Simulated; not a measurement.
**Sensitivity of the gradients in BaF2 with Cs replacing Ba to the input**

This input was run with an electronic-structure code:

```yaml
crystal:
  lattice:
    - [0.0, 6.225730817, 6.225730817]
    - [6.225730817, 0.0, 6.225730817]
    - [6.225730817, 6.225730817, 0.0]
  atoms:
    - { symbol: Cs, position: [0.0, 0.0, 0.0], spin: 1.0 }
    - { symbol: Ba, position: [0.0, 0.0, 0.5] }
    - { symbol: Ba, position: [0.0, 0.5, 0.0] }
    - { symbol: Ba, position: [0.0, 0.5, 0.5] }
    - { symbol: Ba, position: [0.5, 0.0, 0.0] }
    - { symbol: Ba, position: [0.5, 0.0, 0.5] }
    - { symbol: Ba, position: [0.5, 0.5, 0.0] }
    - { symbol: Ba, position: [0.5, 0.5, 0.5] }
    - { symbol: F, position: [0.125, 0.125, 0.125] }
    - { symbol: F, position: [0.125, 0.125, 0.625] }
    - { symbol: F, position: [0.125, 0.625, 0.125] }
    - { symbol: F, position: [0.125, 0.625, 0.625] }
    - { symbol: F, position: [0.625, 0.125, 0.125] }
    - { symbol: F, position: [0.625, 0.125, 0.625] }
    - { symbol: F, position: [0.625, 0.625, 0.125] }
    - { symbol: F, position: [0.625, 0.625, 0.625] }
    - { symbol: F, position: [0.375, 0.375, 0.375] }
    - { symbol: F, position: [0.375, 0.375, 0.875] }
    - { symbol: F, position: [0.375, 0.875, 0.375] }
    - { symbol: F, position: [0.375, 0.875, 0.875] }
    - { symbol: F, position: [0.875, 0.375, 0.375] }
    - { symbol: F, position: [0.875, 0.375, 0.875] }
    - { symbol: F, position: [0.875, 0.875, 0.375] }
    - { symbol: F, position: [0.875, 0.875, 0.875] }
magnetization:
  spin_polarized: true
kpoints:
  mp_grid: { grid: [4, 4, 4] }
scf:
  occupations: { method: fermi_dirac, width: 0.01 }
  mixing: { preconditioner: kerker_dos }
hamiltonian:
  xc: pbe
  pseudopotentials: { kind: paw }
output:
  forces: true
  stress: true
  populations: true
  efg:
    quadrupole_moments_barn: { Cs: -0.00343, Ba: 0.236 }
    contact_densities: true
```

It converged. Of its output the block on the nuclei alone is shown, without the SCF iterations, energies, forces and stress (one atom of each set):

```
--- PAW observables at the nuclei: V_zz in 10²¹ V/m², potentials from the cell's mean, atoms counted from 1 ---
  atom   1  Cs V_zz =    +0.000000   η = 0.0000   by run symmetry: forbidden   C_q = -0.0000 MHz
            electrostatic potential = -9376.299240 V   contact ρ = 1900625.033614 e/Å³   contact ρ_s (e/Å³): all electrons -0.162055, valence -1.140528
  atom   2  Ba V_zz =    +0.950049   η = 0.6651   by run symmetry: allowed   C_q = +5.4214 MHz
            electrostatic potential = -9621.951569 V   contact ρ = 2065454.585155 e/Å³   contact ρ_s (e/Å³): all electrons -0.053404, valence -0.056002
  atom   8  Ba V_zz =    +0.000000   η = 0.0000   by run symmetry: forbidden   C_q = +0.0000 MHz
            electrostatic potential = -9621.916625 V   contact ρ = 2065454.605254 e/Å³   contact ρ_s (e/Å³): all electrons +0.008218, valence +0.003538
  atom   9  F  V_zz =    +3.573000   η = 0.0000   by run symmetry: allowed
            electrostatic potential = -739.210615 V   contact ρ = 3128.015283 e/Å³   contact ρ_s (e/Å³): all electrons +0.058398, valence +0.200605
  atom  12  F  V_zz =    +0.316181   η = 0.0000   by run symmetry: allowed
            electrostatic potential = -739.244794 V   contact ρ = 3127.274755 e/Å³   contact ρ_s (e/Å³): all electrons +0.002314, valence +0.011004
```

Problem. Can these gradients be trusted, and how do they compare with a run on standard settings?

Solution. They agree with the standard run. Against the standard input the change is `kpoints.mp_grid.grid`: [3, 3, 3] → [4, 4, 4]; `scf.mixing.preconditioner`: not typed → kerker_dos. A site carries the number of its first atom; V_zz in 10²¹ V/m².

| site | atom | V_zz standard | η standard | V_zz here | η here |
| --- | --- | --- | --- | --- | --- |
| Cs | 1 | 0.00 | – | 0.00 | – |
| Ba2 | 2 | 0.96 | 0.67 | 0.95 | 0.67 |
| F9 | 9 | 3.57 | 0.00 | 3.57 | 0.00 |
| F12 | 12 | 0.32 | 0.00 | 0.32 | 0.00 |

No V_zz moves by more than 0.01. Other sites without a gradient aren't listed. SCF iterations: 16 and 22.

On the reference run: The defect repeats with the cell of 24 atoms, so it feels its images: sites between two images don't show the values beside a lone defect, and zeros or small values of η there can come from the images' arrangement. The defect cell has no gap above 0.1 eV on its mesh, so the values can hang on the smearing and the k-mesh. Without spin–orbit coupling (the program notes it for Ba and Cs) the gradients can shift by some per cent, and by up to a factor of two, as the program warns. The run lost most of its start moments on Cs; a state with other moments may lie lower. The neighbours have not yet relaxed around the defect (largest force 0.57 eV/Å), so a real crystal will differ.

Cost: of two timed runs behind this (inputs of 24 atoms), the shorter needed 89 s of wall time and the longer 3 min, on one thread of Arm Neoverse V1. Launch command: `dft run input.yaml --threads 1 --pin off --max-ram 3072MiB --backend cpu --events-out ev --progress --plain --runs-dir out`. The hosts were shared, so the times are rough. The program was a development build.
